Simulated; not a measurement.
Pressure against volume: BiF3

```yaml
crystal:
  lattice:
    - [0.00000, 2.89265, 2.89265]
    - [2.89265, 0.00000, 2.89265]
    - [2.89265, 2.89265, 0.00000]
  atoms:
    - { symbol: Bi, position: [0.00000, 0.00000, 0.00000] }
    - { symbol: F, position: [0.50000, 0.50000, 0.50000] }
    - { symbol: F, position: [0.25000, 0.25000, 0.25000] }
    - { symbol: F, position: [0.75000, 0.75000, 0.75000] }
```

The geometry is COD entry 7202529, unchecked; take it as a test cell.

Spin–orbit coupling is left out, though it moves levels of the heavy atoms by tenths of an eV or more.

Methods: DFT, LDA, all-electron LAPW, scalar-relativistic; DFT, LDA, PAW with the program's default frozen-core files, scalar-relativistic.

For LAPW: a Γ-centred 8×8×8 k mesh, Fermi–Dirac smearing of 0.01 eV, basis error target 0.5 meV/atom, no spin polarisation. PAW takes a cutoff of 420 eV at this cell (files made with PBE, cores remade for this functional). The runs share mesh, smearing and spin set-up. Plane-wave (PAW) pressures include the program's estimate of the Pulay term.

The cell above is scaled evenly, with fractional coordinates and shape held.

| V/V(cell) | V (Å³/atom) | P, LAPW (GPa) | P, PAW (GPa) | gap on the k mesh, LAPW (eV) |
| --- | --- | --- | --- | --- |
| 0.9400 | 11.376 | -3.47 | -3.51 | 4.21 |
| 0.9600 | 11.618 | -6.39 | -6.43 | 4.09 |
| 0.9800 | 11.860 | -8.96 | -9.00 | 3.98 |
| 0.9900 | 11.981 | -10.14 | -10.17 | 3.93 |
| 1.0000 | 12.102 | -11.24 | -11.27 | 3.87 |
| 1.0100 | 12.223 | -12.27 | -12.31 | 3.82 |
| 1.0200 | 12.344 | -13.24 | -13.28 | 3.77 |
| 1.0400 | 12.586 | ? | ? | ? |
| 1.0600 | 12.828 | -16.56 | -16.59 | 3.56 |

(1) Fill in the row V/V(cell) = 1.0400.

## Answers

(1) P, LAPW (GPa) = -15.01, P, PAW (GPa) = -15.04, gap on the k mesh, LAPW (eV) = 3.66.

Timing: 18 timed runs behind this (inputs of 4 atoms) took 3.1 to 46 s of wall time each (median 24 s), on one thread of Arm Neoverse V1 or Arm Neoverse V2. Launch command: `dft run input.yaml --threads 1 --pin off --max-ram 4096MiB --backend cpu --events-out ev --progress --plain --runs-dir out`. The hosts were shared with other jobs. The program was a development build.
